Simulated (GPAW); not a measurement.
**TiPd in GPAW: the effect of target pressure**

Crystal: TiPd.

```
CELL_PARAMETERS angstrom
3.18000 0.00000 0.00000
0.00000 3.18000 0.00000
0.00000 0.00000 3.18000
ATOMIC_POSITIONS crystal
Pd 0.00000 0.00000 0.00000
Ti 0.50000 0.50000 0.50000
```

Alike in all runs:

| Property | Result |
| --- | --- |
| Program | GPAW 26.7.0 |
| Task | relaxation of cell and atoms |
| Functional | PBEsol |
| Potentials or basis | PAW data sets generated in the run's folder for this functional |
| Cutoff | 600 eV |
| Basis | pw |
| k mesh | 8 × 8 × 8 |
| Occupations | fermi-dirac, width 0.05 eV |
| Spin | no spin polarisation |

Each run relaxes the cell or the atoms first.

```tsv
target pressure	target pressure	relaxed volume (Å³/atom)
0 GPa	-	15.39
2 GPa	2 GPa	15.22
5 GPa	5 GPa	14.98
10 GPa	10 GPa	14.62
20 GPa	20 GPa	14.00
30 GPa	30 GPa	?
```

**Question.** What does the run with target pressure 30 GPa give?

**Answer.** Relaxed volume 13.51 Å³/atom.

Worked out: In Murnaghan's law V^(-B') rises as a straight line in P. The other rows fit best with B' = 3.7, V0 = 15.39 Å³/atom and B0 = 177 GPa, which gives 13.49 Å³/atom at 30 GPa, against the run's 13.51.

Caveats: the real-space grid changes only in steps as the cell moves; the volume moved by over 15 % at a fixed basis, so the end points are rough (some runs).

Run times: 6 timed runs behind this (PBEsol cell relaxation; inputs of 2 atoms) needed 85 s to 1.7 min of wall time each (median 89 s), on one thread of Arm Neoverse V1. The hosts were shared, so the times are rough.
